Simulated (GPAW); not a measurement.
# GaP (P6_3mc) in GPAW: single point with LDA

Aim: the single point of GaP with LDA.

All numbers are computed with GPAW 26.7.0; they aren't measurements. Logs are shortened: lines on timing, memory, paths and dates and some standing lists are left out, and cuts for length are marked. The log counts tension as positive stress, the text compression.

**1. The structure**

It takes space group P6_3mc (No. 186, hexagonal). Conventional cell: a = 3.842 Å, b = 3.842 Å, c = 6.333 Å, α = 90.00°, β = 90.00°, γ = 120.00°. Ga (site symmetry 3m) has 4 P at 2.36 to 2.37 Å as nearest neighbours. Around P (site symmetry 3m) lie 4 Ga at 2.36 to 2.37 Å.

Measurements of this composition are mostly on another form, of space group No. 216.

**2. Single point, LDA**

Contents of run.py:

```python
from ase import Atoms
from ase.dft.bandgap import bandgap
from ase.io import write
from ase.units import GPa
from gpaw import GPAW, PW

atoms = Atoms(['Ga', 'Ga', 'P', 'P'],
              cell=[[3.8417188846, 0.0, 0.0],
                    [-1.9208594423, 3.3270261483, 0.0],
                    [0.0, 0.0, 6.33293273]],
              scaled_positions=[[0.3333333333, 0.6666666667, 0.00005449],
                                [0.6666666667, 0.3333333333, 0.50005449],
                                [0.3333333333, 0.6666666667, 0.37394551],
                                [0.6666666667, 0.3333333333, 0.87394551]],
              pbc=True)

calc = GPAW(mode=PW(500),
            xc='LDA',
            kpts={'size': (7, 7, 4), 'gamma': True},
            occupations={'name': 'fermi-dirac', 'width': 0.05},
            nbands=18,
            maxiter=120,
            txt='gpaw.txt')
atoms.calc = calc
energy = atoms.get_potential_energy()
forces = atoms.get_forces()
stress = atoms.get_stress()
calc.write('gs.gpw')
write('result.traj', atoms)
print(f'Energy: {energy:.6f} eV')
print('Forces (eV/A):')
print(forces.round(4))
print('Stress (GPa):', (stress / GPa).round(3))
print('Fermi level:', round(calc.get_fermi_level(), 4), 'eV')
print(f'Gap: {bandgap(calc)[0]:.4f} eV, direct: {bandgap(calc, direct=True)[0]:.4f} eV')
```

Potentials or basis: the program's PAW data sets (release 1.2.1) made for this functional, pw.

Launch:

```sh
OMP_NUM_THREADS=1 python run.py
```

gpaw.txt:

```text
__  _  _
 | _ |_)|_||  |
 |__||  | ||/\| - 26.7.0

Input parameters:
  mode=PW(ecut=500.0),
  kpts=MonkhorstPack(size=(7, 7, 4), gamma=True),
  maxiter=120,
  nbands=18,
  occupations=Occupations(name='fermi-dirac', width=0.05),
  xc=XC(name='LDA')

Diagonalizing LCAO Hamiltonian
Converting LCAO to pw mode

            P

            Ga
        P

        Ga

Atoms  # Å, Bohr magnetons
|   | symbol |         x |        y |        z |    initial magnetic moments |
|---|--------|-----------|----------|----------|-----------------------------|
| 0 |     Ga | -0.000000 | 2.218017 | 0.000345 | ( 0.0000,  0.0000,  0.0000) |
| 1 |     Ga |  1.920859 | 1.109009 | 3.166811 | ( 0.0000,  0.0000,  0.0000) |
| 2 |      P | -0.000000 | 2.218017 | 2.368172 | ( 0.0000,  0.0000,  0.0000) |
| 3 |      P |  1.920859 | 1.109009 | 5.534638 | ( 0.0000,  0.0000,  0.0000) |

Unit cell  # Å
| periodic |         x |        y |        z |  lengths |     angles |
|----------|-----------|----------|----------|----------|------------|
|      yes |  3.841719 | 0.000000 | 0.000000 | 3.841719 |  90.000000 |
|      yes | -1.920859 | 3.327026 | 0.000000 | 3.841719 |  90.000000 |
|      yes |  0.000000 | 0.000000 | 6.332933 | 6.332933 | 120.000000 |

Number of symmetries: 6
Symmetry operations  # r_c * U_cc + t_c -> r_c
|   | kind |            matrix            |
|---|------|------------------------------|
| 0 |  σ   |  1, 1, 0,  0,-1, 0,  0, 0, 1 |
| 1 |  E   |  1, 0, 0,  0, 1, 0,  0, 0, 1 |
| 2 |  C3  |  0, 1, 0, -1,-1, 0,  0, 0, 1 |
| 3 |  σ   |  0,-1, 0, -1, 0, 0,  0, 0, 1 |
| 4 |  σ   | -1, 0, 0,  1, 1, 0,  0, 0, 1 |
| 5 |  C3  | -1,-1, 0,  1, 0, 0,  0, 0, 1 |

BZ-sampling:
  Number of BZ points: 196
  Number of IBZ points: 28

  Monkhorst-Pack size: [7, 7, 4]
  Monkhorst-Pack shift: [0.0, 0.0, 0.125]

K-points  # in reciprocal-cell coordinates
|     |                                coordinates |     weight |
|-----|--------------------------------------------|------------|
|   0 | (  0.00000000,   0.00000000,   0.00000000) | 0.00510204 |
|   1 | (  0.00000000,   0.00000000,   0.25000000) | 0.01020408 |
|   2 | (  0.00000000,   0.00000000,   0.50000000) | 0.00510204 |
|   3 | (  0.14285714,   0.00000000,  -0.25000000) | 0.03061224 |
|   4 | (  0.14285714,   0.00000000,   0.00000000) | 0.03061224 |
|   5 | (  0.14285714,   0.00000000,   0.25000000) | 0.03061224 |
|   6 | (  0.14285714,   0.00000000,   0.50000000) | 0.03061224 |
|   7 | (  0.28571429,  -0.14285714,   0.00000000) | 0.03061224 |
|   8 | (  0.28571429,  -0.14285714,   0.25000000) | 0.06122449 |
|   9 | (  0.28571429,  -0.14285714,   0.50000000) | 0.03061224 |
| ... |                                            |            |
|  27 | (  0.42857143,   0.42857143,   0.50000000) | 0.03061224 |

Plane wave coefficients: 2070
Cutoff: 500.0 eV

Spin-components: 1 (collinear spins)
Bands:           18
Projectors:      20
Spin-degeneracy: 2
Datatype:        complex128

Parallelization:
  kpt:    1
  domain: 1
  band:   1

Density:
  Valence electrons: 16.0
  Components: 1
  Grid points: [20 20 35]
  Charge: 0.0  # |e|

Potential:
  Grid points: [20 20 35]

species:
  Ga:
    name:    Gallium
    Z:       31.0
    valence: 3
    core:    28
    charge:  0.0  # [|e|]
    compensation charges:
      type: gauss
      rc: 0.37  # [Å]
      lmax: 2
    cutoffs:
      filter: 2.06  # [Å]
      core: 4.17  # [Å]
    projectors
    | kind |    occ | energy [eV] | rcut [Å] |
    |------|--------|-------------|----------|
    |   4s |  2.000 |      -9.167 |    1.164 |
    |   4p |  1.000 |      -2.734 |    1.164 |
    |    s |        |      18.045 |    1.164 |
    |    p |        |      24.478 |    1.164 |
    |    d |        |       0.000 |    1.164 |

    Using partial waves for Ga as LCAO basis

  P:
    name:    Phosphorus
    Z:       15.0
    valence: 5
    core:    10
    charge:  0.0  # [|e|]
    compensation charges:
      type: gauss
      rc: 0.30  # [Å]
      lmax: 2
    cutoffs:
      filter: 1.69  # [Å]
      core: 1.81  # [Å]
    projectors
    | kind |    occ | energy [eV] | rcut [Å] |
    |------|--------|-------------|----------|
    |   3s |  2.000 |     -14.015 |    0.953 |
    |   3p |  3.000 |      -5.596 |    0.953 |
    |    s |        |      13.197 |    0.953 |
    |    p |        |      21.615 |    0.953 |
    |    d |        |       0.000 |    0.953 |

    Using partial waves for P as LCAO basis

Reference energy: -124161.323821  # eV

eigensolver:
  PPCG
  Converge bands: occupied
  niter=2

density mixing:
  MSR1-Mixer
  Pratt-step length: 0.05
  Maximum mixing coefficient: 0.75
  Old densities: 10
  SVD Regularization: 0.005
  Good broyden scale: 1.0
  Trust region scale: 1.0
  Backstep threshold: 4.0
  History deletion threshold: 6.0
  Fourier metric: weight=20.0, sigma=0.015

occupation numbers:
  Fermi-Dirac:
    width: 0.0500  # eV

poisson solver:
  ecut: 4000.0  # eV

xc functional:
  name: None

convergence criteria:
- Maximum [total energy] change in last 3 cyles: 0.0005 eV / valence electron
- Maximum integral of absolute [dens]ity change: 0.0001 electrons / valence electron
- Maximum integral of absolute [eigenst]ate change: 4e-08 eV^2 / valence electron
maximum number of iterations: 120

SCF iterations
|iter     | |      energy | eigst |  dens |
|---------|-|-------------|-------|-------|
|iter:   1| |  -21.114746 | -0.27 |       |
|iter:   2| |  -21.045386 | -2.25 | -0.85 |
|iter:   3| |  -20.692466 | -1.87 | -0.88 |
|iter:   4| |  -20.686183 | -3.26 | -1.54 |
|iter:   5| |  -20.686112c| -4.42 | -2.12 |
|iter:   6| |  -20.686162c| -5.76 | -2.74 |
|iter:   7| |  -20.686161c| -6.72 | -3.65 |
|iter:   8| |  -20.686160c| -7.70c| -3.95 |
|iter:   9| |  -20.686160c| -8.32c| -4.58c|

Converged in 9 steps
Energy contributions relative to reference atoms: (reference = -124161.323821)

Energy contributions:
  Kinetic:          48.251183
  Coulomb:         -42.642509
  Zero:              0.026678
  External:          0.000000
  Xc:              -26.321513
  Entropy:          -0.000000
  Spinorbit:         0.000000
  ----------------------------
  Free energy:     -20.686160
  Extrapolated:    -20.686160

dipole moment: (-0.000033, -0.000044, -12.742272)  # |e|*Ang

Fermi level: 5.452
Eigenvalues  # (at kpt = [0.000, 0.000, 0.000])
| band index |      eig [eV] | occ [0-2] |
|------------|---------------|-----------|
|          0 |        -7.790 |     2.000 |
|          1 |        -5.857 |     2.000 |
|          2 |        -1.985 |     2.000 |
|          3 |         3.564 |     2.000 |
|          4 |         3.564 |     2.000 |
|          5 |         4.628 |     2.000 |
[... 8 lines left out ...]
|         14 |        10.294 |     0.000 |
|         15 |        12.693 |     0.000 |
|        ... |               |           |
|         17 |        12.948 |     0.000 |

Gap: 1.247 eV
Transition (v -> c):
  (s=0, k=0, n=7, [0.00, 0.00, 0.00]) -> (s=0, k=0, n=8, [0.00, 0.00, 0.00])
No difference between direct/indirect transitions

Forces  # eV/Ang
|        x |        y |        z |
|----------|----------|----------|
|  0.00000 |  0.00000 |  0.00118 |  # Ga   0
|  0.00000 | -0.00000 |  0.00116 |  # Ga   1
|  0.00000 |  0.00000 | -0.00126 |  # P    2
| -0.00000 |  0.00000 | -0.00112 |  # P    3

Stress tensor  # eV/Ang^3
|         x |         y |        z |
|-----------|-----------|----------|
|  0.004635 | -0.000000 | 0.000000 |
| -0.000000 |  0.004635 | 0.000000 |
|  0.000000 |  0.000000 | 0.005228 |

# Writing to gs.gpw (mode='')
```

Run time: 18 s. Hardware: 1 thread of Intel Xeon Platinum 8375C at 2.90GHz (Ice Lake), shared host; peak memory 0.17 GiB.

Results:

- Free energy: -20.6862 eV
- Pressure: -0.8 GPa
- Band gap on the k mesh: 1.25 eV, direct

Caveat: the cutoff is short for stress and forces, so pressures can be off by a GPa or more; an odd mesh through Γ misses points on the zone boundary, where band edges often lie.
